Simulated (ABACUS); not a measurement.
TiMo under changes of volume

One of the cells (15.989 Å³/atom); the others are scaled copies at fixed shape and fractional positions:

```
CELL_PARAMETERS angstrom
1.59357 -2.36042 0.00000
1.59357 2.36042 0.00000
0.00000 0.00000 4.25072
ATOMIC_POSITIONS crystal
Mo 0.00000 0.00000 0.00000
Ti 0.50000 0.50000 0.50000
```

The cell comes from a database or a generator and needn't be the stable form of this composition.

| Property | Result |
| --- | --- |
| Program | ABACUS 3.10.1 |
| Functional | PBEsol |
| Potentials or basis | PseudoDojo NC SR 0.4.1 PBEsol standard |
| Cutoff | 1143 eV |
| Density cutoff | 4572 eV |
| Basis | plane waves |
| k mesh | 10 × 10 × 6 |
| Occupations | fermi-dirac, width 0.05 eV |
| Spin | no spin polarisation |

```tsv
volume (Å³/atom)	energy over the lowest point (meV/atom)	pressure (GPa)
15.030	?	?
15.350	0.00	0.7
15.669	2.55	-3.1
15.989	12.27	-6.5
16.309	28.47	-9.6
16.629	50.55	-12.4
16.948	77.97	-14.9
```

Task: What does the run at 15.030 Å³/atom give?

Result: Energy over the lowest point 5.37 meV/atom; pressure 4.9 GPa.

Worked out: A Birch-Murnaghan fit of order 3 (a polynomial in V^(-2/3)) to the other rows has its minimum at 15.40 Å³/atom with B0 = V·E''(V) = 186 GPa and B' = 3.6 at fixed shape and positions, which overstates the stiffness. It gives 5.25 meV/atom at 15.030 Å³/atom, against the run's 5.37, and -dE/dV = 4.7 GPa, against 4.9.

Energies are extrapolated to zero smearing.

Caveats: there are fewer bands than atomic start orbitals, so a level may be missed at k points of high symmetry.

Run times: 7 timed runs behind this (PBEsol equation of state; inputs of 2 atoms) took 9.7 to 19 s of wall time each (median 12 s), on 4 MPI ranks of Intel Xeon 6975P-C (Granite Rapids). Launch command: `OMP_NUM_THREADS=1 mpirun -np 4 abacus > log`. The hosts were shared with other jobs, which can slow a run.
